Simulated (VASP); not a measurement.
**Cu3SbS4: single point with PBE**

Crystal: Cu3SbS4.

```
Cu Sb S
1.0
    -2.68272    2.68272    5.36902
     2.68272   -2.68272    5.36902
     2.68272    2.68272   -5.36902
Cu Sb S
3 1 4
Cartesian
  2.6827 0.0000 2.6845
  0.0000 2.6827 2.6845
  0.0000 0.0000 5.3690
  0.0000 0.0000 0.0000
  1.4045 1.4045 -1.4126
  -1.2782 1.2782 6.7816
  1.2782 -1.2782 6.7816
  1.2782 1.2782 3.9564
```

The cell is a database's computed one.

| Item | Value |
| --- | --- |
| Program | VASP 6.6.1 |
| Task | single point |
| Functional | PBE |
| Potentials or basis | VASP PAW PBE potentials, release 64 (Cu, Sb, S) |
| Cutoff | 520 eV |
| k mesh | 4 × 4 × 4 |
| Occupations | gaussian, width 0.1 eV |
| Spin | no spin polarisation |

* Pressure: 2.8 GPa
* Largest force: 0.217 eV/Å
* Band gap on the k mesh: none (metal or under the smearing width)

Forces on the atoms (eV/Å):
```
Cu   0.000  0.000  0.000
Cu   0.000  0.000  0.000
Cu   0.000  0.000  0.000
Sb   0.000  0.000  0.000
S    0.126  0.126 -0.123
S    0.126 -0.126  0.123
S   -0.126  0.126  0.123
S   -0.126 -0.126 -0.123
```

Levels at points of the mesh, in eV from the Fermi level:
```
           k point  band 28  band 29  band 30  band 31  band 32  band 33  band 34  band 35
(0.00, 0.00, 0.00)    -1.55    -0.28     0.09     0.10     0.10     1.43     2.75     2.75
(0.50, 0.00, 0.00)    -1.28    -1.17    -0.97    -0.64     0.83     2.31     2.59     3.29
(0.50, 0.50, 0.00)    -1.03    -0.65    -0.42    -0.34    -0.21     2.20     2.29     3.17
(0.50, 0.50, 0.50)    -1.22    -1.22    -0.92    -0.92     0.67     1.45     1.61     1.61
```

Run time: 110 s on 1 thread of Intel(R) Xeon(R) Platinum 8488C (Sapphire Rapids) (shared host), peak memory 0.38 GiB.

Caveat: the k mesh is coarse (spacing up to 0.41 Å⁻¹), so the values aren't converged; the run has no spin polarisation. The run has no spin-orbit coupling, so splittings on Sb are missing.
